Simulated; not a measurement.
**Relaxing ZrIr**

These are results of an electronic-structure code, DFT PBE, scalar-relativistic, plane waves, PAW, not measurements. Settings: 420 eV cutoff, 12×12×12 k-mesh, Gaussian smearing of 0.10 eV, no spin polarisation.

What was changed: biaxial strain in the a-b plane, c and atoms relaxed: -2.0 %.

Spin–orbit coupling is left out, which can shift energies with elements as heavy as these.

Input:

```yaml
crystal:
  lattice:
    - [3.2384128437, 0.0, 0.0]
    - [0.0, 3.2384128437, 0.0]
    - [0.0, 0.0, 3.3441569365]
  atoms:
    - { symbol: Zr, position: [0.5, 0.5, 0.5] }
    - { symbol: Ir, position: [0.0, 0.0, 0.0] }
basis:
  ecutwfc: 420
kpoints:
  mp_grid: { grid: [12, 12, 12] }
hamiltonian:
  xc: pbe
scf:
  occupations: { method: gaussian, width: 0.1 }
output:
  forces: true
  stress: true
  eigenvalues: true
relax:
  adjacent_minimum: "off"
  f_tol: 0.008
  max_steps: 40
  cell: { stress_tol: 0.05, fix: [a, b, gamma] }
```

F is the free energy. Steps run on the plane waves of an earlier cell, but the last one, and at times one on the way, on a freshly chosen basis, so a repeated geometry can differ a little in energy. The held parts of the cell keep their stress, so P needn't end at zero.

Steps:

```csv
step,F − F(1) (eV),largest force component (eV/Å),V (Å³/atom),P (GPa)
1,0.0000,0.000,17.536,5.78
2,-0.0117,0.000,18.390,-3.83
3,-0.0218,0.000,18.052,-0.22
4,-0.0218,0.000,18.046,-0.15
5,-0.0221,0.000,18.046,-0.16
```

Relaxed structure:

```xyz
2
Lattice="3.2384 0.0000 0.0000 0.0000 3.2384 0.0000 0.0000 0.0000 3.4414" Properties=species:S:1:pos:R:3 pbc="T T T"
Zr    1.6192    1.6192    1.7207
Ir    0.0000    0.0000    0.0000
```

Symmetry: P4/mmm, No. 123, tetragonal system. The conventional cell has a = 3.238 Å, b = 3.238 Å, c = 3.441 Å, α = 90.00°, β = 90.00°, γ = 90.00°. Around Zr (site symmetry 4/mmm) lie 8 Ir at 2.86 Å and 4 Zr at 3.24 Å. Ir (site symmetry 4/mmm) has 8 Zr at 2.86 Å and 4 Ir at 3.24 Å as nearest neighbours.

The run converged. The run took roughly 22 core-seconds.